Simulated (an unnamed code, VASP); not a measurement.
Given: the input of a run of VASP 6.6.1 on PtSe2 (Sudovikovite).

Contents of INCAR:

```
SYSTEM = PtSe2
PREC = Accurate
ENCUT = 520
EDIFF = 1E-7
ISMEAR = -1
SIGMA = 0.05
LREAL = .False.
LASPH = .True.
NELM = 60
ALGO = Normal
ISIF = 2
LWAVE = .False.
LCHARG = .True.
GGA = B5
ALDAX = 1.0
AGGAX = 1.0
AGGAC = 1.0
ALDAC = 0.0
IVDW = 13
VDW_S6 = 1.0
VDW_S8 = 2.34076671
VDW_A1 = 0.44488865
VDW_A2 = 4.0933009
LELF = .True.
LVHAR = .True.
NBANDS = 18
```

KPOINTS

```
regular mesh
0
Gamma
  8 8 5
  0 0 0
```

POSCAR

```
PtSe2
1.0
    3.7240000000      0.0000000000      0.0000000000
   -1.8620000000      3.2250786037      0.0000000000
    0.0000000000      0.0000000000      5.0620000000
Pt Se
1 2
Direct
    0.0000000000      0.0000000000      0.0000000000
    0.6666666667      0.3333333333      0.7500000000
    0.3333333333      0.6666666667      0.2500000000
```

Potentials or basis: VASP PAW PBE potentials, release 64 (Pt, Se).

Command:

```bash
$ cat potpaw_PBE.64/Pt/POTCAR potpaw_PBE.64/Se/POTCAR > POTCAR
$ mpirun -np 1 vasp_std > vasp.out
```

Set up the same calculation for the unnamed code. Potentials there: unnamed-code PAW.

As run (the cutoff follows the program's own potentials):

File input.yaml:

```yaml
crystal:
  lattice:
    - [3.724, 0.0, 0.0]
    - [-1.862, 3.2250786037, 0.0]
    - [0.0, 0.0, 5.062]
  atoms:
    - { symbol: Pt, position: [0.0, 0.0, 0.0] }
    - { symbol: Se, position: [0.6666666667, 0.3333333333, 0.75] }
    - { symbol: Se, position: [0.3333333333, 0.6666666667, 0.25] }
hamiltonian:
  xc: blyp
  pseudopotentials: { kind: paw }
  dispersion: d4
kpoints:
  mp_grid: { grid: [8, 8, 5] }
scf:
  occupations: { method: fermi_dirac, width: 0.05 }
output:
  forces: true
  stress: true
  eigenvalues: true
```

Potentials or basis: unnamed-code PAW.

Launch:

```console
$ dft run input.yaml --threads 2 --pin off --max-ram 5120MiB --backend cpu --events-out ev --progress --plain --runs-dir out
```

Both were run:

|  | VASP | unnamed code | unnamed code less VASP |
| --- | --- | --- | --- |
| gap on the k mesh at the Fermi level (eV) | none | none | - |
| pressure (GPa) | 7.8 | 7.2 | -0.68 |
| largest component of the traceless stress (GPa) | 2.05 | 1.87 | -0.182 |
| rms of the force components (eV/Å) | 0.555 | 0.520 | -0.0346 |
| dispersion energy (meV/atom) | -964.6 | -964.8 | -0.15 |

Atom by atom the forces differ by 0.035 eV/Å (rms over components). A gap of «none» marks a metal or a gap that the smearing closes. The two sets of potentials don't hold the same shells in valence.

Caveats: pairwise dispersion overbinds metals, which lowers pressure and volume; the PAW data sets were made with another functional, which shifts forces and pressure a little (VASP); the PAW data sets come from PBE, with cores solved anew for the run's functional, which leaves a small shift of forces and pressure (unnamed code); forces of over 1 eV/Å show positions far from the minimum, so gaps and moduli don't describe the material at rest (unnamed code). Spin-orbit coupling is left out, which matters for the levels of Pt.

Run times:

|  | VASP | unnamed code |
| --- | --- | --- |
| wall time | not given | 2 s |
| run on | 1 core | 2 threads |
| processor | Intel Xeon 6975P-C (Granite Rapids) | Intel Xeon at 2.6 GHz (Ice Lake) |
| launch command | `mpirun -np 1 vasp_std > vasp.out` | `dft run input.yaml --threads 2 --pin off --max-ram 5120MiB --backend cpu --events-out ev --progress --plain --runs-dir out` |

Each run was timed once on a shared host, so it is rough. A time includes anything else that the run computed. The unnamed code was a development build. These times show the scale of the cost.
